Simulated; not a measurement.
Runs of the program on Ge. It takes space group Fmmm (No. 69, orthorhombic). Conventional cell: a = 5.261 Å, b = 5.771 Å, c = 10.231 Å, α = 90.00°, β = 90.00°, γ = 90.00°. Around Ge (site symmetry m2m) lie 5 Ge at 2.61 to 2.73 Å. Around Ge (site symmetry mm2) lie 6 Ge at 2.71 to 2.96 Å. This isn't the form of Ge at room conditions, which is diamond.

```tsv
task	level	potentials or basis	k mesh	cutoff (eV)	smearing	basis error allowed	mesh quality	gap on the mesh (eV)	pressure (GPa)	largest force (eV/Å)
band structure	PBEsol	all-electron LAPW, scalar-relativistic	7 × 7 × 7	247	fermi-dirac 0.05 eV	0.002 eV/atom	not flagged	-	-3.5	0.04
density of states	PBEsol	all-electron PAW datasets made for the crystal	7 × 7 × 7	160	fermi-dirac 0.05 eV	-	not flagged	none	-3.5	0.04
phonons	PBEsol	all-electron LAPW, scalar-relativistic	7 × 7 × 7	267	fermi-dirac 0.05 eV	0.002 eV/atom	not flagged	none	-	0.04
band structure	r2SCAN	all-electron LAPW, scalar-relativistic	7 × 7 × 7	246	fermi-dirac 0.05 eV	0.002 eV/atom	not flagged	-	(b)	0.05
band structure	LDA	all-electron LAPW, scalar-relativistic	7 × 7 × 7	247	fermi-dirac 0.05 eV	0.002 eV/atom	not flagged	-	-5.1	0.04
single point	PBEsol	all-electron LAPW, scalar-relativistic	4 × 4 × 4	247	fermi-dirac 0.03 eV	0.002 eV/atom	coarse	none	-3.6	(a)
```

Alike in all rows: no spin polarisation; cell as given.

Question: Fill in the values left out.

Answer: (a) 0.18; (b) -2.5.

Caveats: some runs use coarse meshes; the program warned that the printed levels may be off, so bands, gaps and densities of states are rough (some runs); a metal's response needs a denser mesh (some runs); some modes are imaginary (some runs); the k mesh is thin for a metal, which can move the energy by tens of meV per atom (some runs).

A k mesh can miss the band edges, and the runs leave out spin-orbit coupling on Ge.

A gap of «none» marks a metal or a gap under the smearing width.

The runs don't all hold the same shells in valence.

Run times: 6 timed runs behind this took 7.8 s to 7.7 min of wall time each (median 45 s), on 2 threads of Arm Neoverse V1. Among them: PBEsol single point (4 atoms), 7.8 s; PBEsol band structure (4 atoms), 45 s; LDA band structure (4 atoms), 46 s; r2SCAN band structure (4 atoms), 52 s; PBEsol phonon run, 7.7 min. Launch command: `dft run input.yaml --threads 2 --pin off --max-ram 8192MiB --backend cpu --events-out ev --progress --plain --runs-dir out`. The times give a sense of scale, and aren't a controlled comparison. The hosts were shared, so the times are rough. The program was a development build.
